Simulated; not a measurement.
**CoF2: enthalpy against pressure**

CoF2, P4_2/mnm, a = 4.773 Å, c = 3.236 Å. The program: PBE+U, PAW, 420 eV, Γ-centred 6×6×8 mesh on 6 atoms, Gaussian smearing 0.02 eV; U_eff Co 3.32 eV; collinear spin, largest moment 2.6 μB. Cell and atoms are relaxed at each pressure, and no other structure is tried, so the rows at high pressure may lie past a change of phase. y is the enthalpy over the state at zero pressure; there V0 = 12.285 Å³/atom. The pressures are the targets, met within 0.03 GPa.

| P (GPa) | y (eV/atom) |
| --- | --- |
| -3.0 | -0.2340 |
| 0.0 | 0.0000 |
| 3.0 | 0.2267 |
| 8.0 | 0.5914 |
| 15.0 | ? |
| 30.0 | 2.0603 |
| 60.0 | 3.8411 |

Problem. Fit y = c1 P + c2 P² + c3 P³ to the other rows, say what c1 and c2 mean, and predict the missing value.

Solution. Least squares on the rows shown. y = 0.076464 P − 0.00031215 P² + 1.7455×10⁻⁶ P³. Since dH/dP = V, c1 is V0: 0.076464 eV/GPa × 160.2 = 12.250 Å³ against 12.285; c2 = −V0/(2B0) gives B0 = 122 GPa, where a Birch–Murnaghan fit to the volumes of the same runs (not shown) gives 95 GPa: a cubic over this range folds the higher terms into c2. Above P = −c2/(3 c3) = 60 GPa the cubic's slope, the volume, would rise with pressure, so the form fails there. At P = 15.0 the fit asked for gives 1.0826 eV/atom. The run gave 1.0796 eV/atom, so the fit is 0.0030 eV/atom too high, 0.074 % of the span of the series, against an rms of 0.0010 eV/atom on the fitted rows. With a term in P⁴ added, a fit to the same known rows predicts 1.0786 eV/atom, so most of the miss is curvature that the known rows already hold.

The state reached may not be the lowest one. The program reads another magnetic order as possibly lower. Moments started parallel, and an antiferromagnetic order may lie lower.

Cost: 7 runs of about 9.9 core-minutes in all, on Intel Xeon 6975P-C (Granite Rapids) (shared hosts).